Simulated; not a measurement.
Input and command of a plane-wave DFT calculation:

```yaml
crystal:
  lattice:
    - [2.0096725771, 1.1602850033, 16.7455517757]
    - [-2.0096725771, 1.1602850033, 16.7455517757]
    - [0.0, -2.3205700067, 16.7455517757]
  atoms:
    - { symbol: Te, position: [0.1424174015, 0.1424174015, 0.1424174015] }
    - { symbol: Te, position: [0.8575825985, 0.8575825985, 0.8575825985] }
    - { symbol: Te, position: [0.038484353, 0.038484353, 0.038484353] }
    - { symbol: Te, position: [0.961515647, 0.961515647, 0.961515647] }
    - { symbol: Te, position: [0.24547576, 0.24547576, 0.24547576] }
    - { symbol: Te, position: [0.75452424, 0.75452424, 0.75452424] }
    - { symbol: Pt, position: [0.3478138981, 0.3478138981, 0.3478138981] }
    - { symbol: Pt, position: [0.6521861019, 0.6521861019, 0.6521861019] }
    - { symbol: Pt, position: [0.4488002551, 0.4488002551, 0.4488002551] }
    - { symbol: Pt, position: [0.5511997449, 0.5511997449, 0.5511997449] }
basis:
  ecutwfc: 420
kpoints:
  mp_grid: { grid: [12, 12, 12] }
hamiltonian:
  xc: pbe
  dispersion: d3bj
scf:
  occupations: { method: gaussian, width: 0.1 }
output:
  forces: true
  stress: true
  eigenvalues: true
  write_density: true
  write_potential: true
  elf: true
  volumetric_format: npy
relax:
  adjacent_minimum: "off"
  f_tol: 0.02
  max_steps: 70
  cell: { stress_tol: 0.1 }
```

```bash
dft run input.yaml --threads 2 --pin off --max-ram 5120MiB --backend cpu --events-out ev --progress --plain --runs-dir out
```

Processor: Arm Neoverse V1, 2 threads, on a host shared with other jobs.

Problem. Estimate time, memory and problem size.

Solution. About 19 min on 2 threads of Arm Neoverse V1, on a shared host, peak memory 2.7 GiB. It solves 101 bands at 189 k points (the mesh reduced by the symmetry that the task leaves, which can be less than the crystal's) with about 4585 plane waves (on the last cell), in 48 SCF iterations over 6 ionic steps.
